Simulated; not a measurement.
Bulk crystal (AlFe) after relaxation:

```
Al Fe
1.0
     2.84501    0.00000    0.00000
     0.00000    2.84501    0.00000
     0.00000    0.00000    2.84501
Al Fe
1 1
Direct
  0.00000 0.00000 0.00000
  0.50000 0.50000 0.50000
```

Miller indices refer to the conventional cell of Pm-3m (No. 221), a = 2.845 Å, b = 2.845 Å, c = 2.845 Å, α = 90.00°, β = 90.00°, γ = 90.00°.

The (100) slab of 7 planes, 8.5 Å thick with 15 Å of vacuum as cut; outer planes Al (top) and Al (bottom).

The calculation used DFT PBEsol, scalar-relativistic, plane waves, PAW. Settings: cutoff 420 eV, Γ-centred mesh 12×12×1 on the computed 7-atom cell, Gaussian smearing of 0.10 eV; collinear spin from starting moments 0 0.75 0 0.75 0 0.75 0 μB. The cell repeats along c with a dipole correction in the vacuum.

The slab isn't stoichiometric (Al4Fe3), so its surface energy depends on the chemical potentials; it is given with the excess atoms taken from the element's standard state, a limit at which the compound may itself be unstable, so the figure can be too low.

With the atoms at the bulk's places:

- Surface energy with the excess atoms taken from the elements: 1.19 J/m²
- Work function: 3.45 eV
- Sequence of site moments over 0.05 μB in size, bottom to top: Fe 0.28, Fe 0.75, Fe 0.28 μB

(1) What changes when all atoms relax within this surface cell and its symmetry?

Only parallel moments were tried here.

Answers

(1) The energy falls by 0.239 J/m² a face, and the largest move is 0.14 Å.

```
Surface energy with the excess atoms taken from the elements : 0.95 J/m²
Work function                                                : 3.13 eV
Sequence of site moments over 0.05 μB in size, bottom to top : Fe 0.14, Fe 0.82, Fe 0.14 μB
```

```
plane (bottom to top) atoms spacing to next, bulk (Å) relaxed (Å) change (%)
                    1     Al                      1.423        1.229       -13.6
                    2     Fe                      1.423        1.460        +2.6
                    3     Al                      1.423        1.440        +1.2
                    4     Fe                      1.423        1.440        +1.2
                    5     Al                      1.423        1.460        +2.6
                    6     Fe                      1.423        1.229       -13.6
                    7     Al
```

Cost: 6 of the runs behind this needed 0.42 s to 2.5 min of wall time each (median 15 s), on 1 to 4 threads of Arm Neoverse V1 or Intel Xeon Platinum 8488C (Sapphire Rapids), where recorded. Of these: PBEsol single point (2 runs, 2 to 7 atoms), 4.9 to 42 s each on one thread; PBEsol cell relaxation (2 atoms), 24 s on one thread; PBEsol relaxation (7 atoms), 2.5 min on one thread. This isn't a like-for-like benchmark. Some hosts were shared with other jobs. The program was a development build.
